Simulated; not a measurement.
# RaF2 under changes of volume

One of the cells (21.950 Å³/atom); the others are scaled copies at fixed shape and fractional positions:

```xyz
3
Lattice="0.0000 3.2051 3.2051 3.2051 0.0000 3.2051 3.2051 3.2051 0.0000" Properties=species:S:1:pos:R:3 pbc="T T T"
Ra    0.0000    0.0000    0.0000
F     4.8076    4.8076    4.8076
F     1.6025    1.6025    1.6025
```

```yaml
Program: an electronic-structure code
Functional: PBE
Potentials_or_basis: all-electron LAPW, scalar-relativistic
Cutoff: 210 eV (chosen from the basis error)
Basis_error_allowed: 0.001 eV/atom
k_mesh: 7 × 7 × 7
Occupations: fermi-dirac, width 0.05 eV
Spin: no spin polarisation
```

```tsv
volume (Å³/atom)	energy over the lowest point (meV/atom)	pressure (GPa)	gap on the mesh (eV)
20.659	?	?	?
21.089	10.53	3.0	6.16
21.519	4.03	1.8	6.09
21.950	0.63	0.7	6.02
22.380	0.00	-0.2	5.95
22.810	1.86	-1.1	5.88
```

Question: What does the run at 20.659 Å³/atom give?

Answer: Energy over the lowest point 20.51 meV/atom; pressure 4.4 GPa; gap on the mesh 6.23 eV.

Worked out: A Birch-Murnaghan fit of order 3 (a polynomial in V^(-2/3)) to the other rows has its minimum at 22.27 Å³/atom with B0 = V·E''(V) = 49 GPa and B' = 4.7. It gives 20.49 meV/atom at 20.659 Å³/atom, against the run's 20.51, and -dE/dV = 4.4 GPa, against 4.4. A straight line through the other rows of the gap, of slope -3.57 eV per unit of ln V, extrapolates to 6.23 eV, against the run's 6.23.

Energies are extrapolated to zero smearing.

Caveats: spin-orbit coupling is left out, which moves the levels of the heavy elements; an odd mesh through Γ misses points on the zone boundary, where band edges often lie.

Timing: 6 timed runs behind this (PBE single point; inputs of 3 atoms) took 4.2 to 4.5 s of wall time each (median 4.4 s), on 2 threads of Arm Neoverse V2. Launch command: `dft run input.yaml --threads 2 --pin off --max-ram 5120MiB --backend cpu --events-out ev --progress --plain --runs-dir out`. The hosts were shared, so the times are rough. The program was a development build.
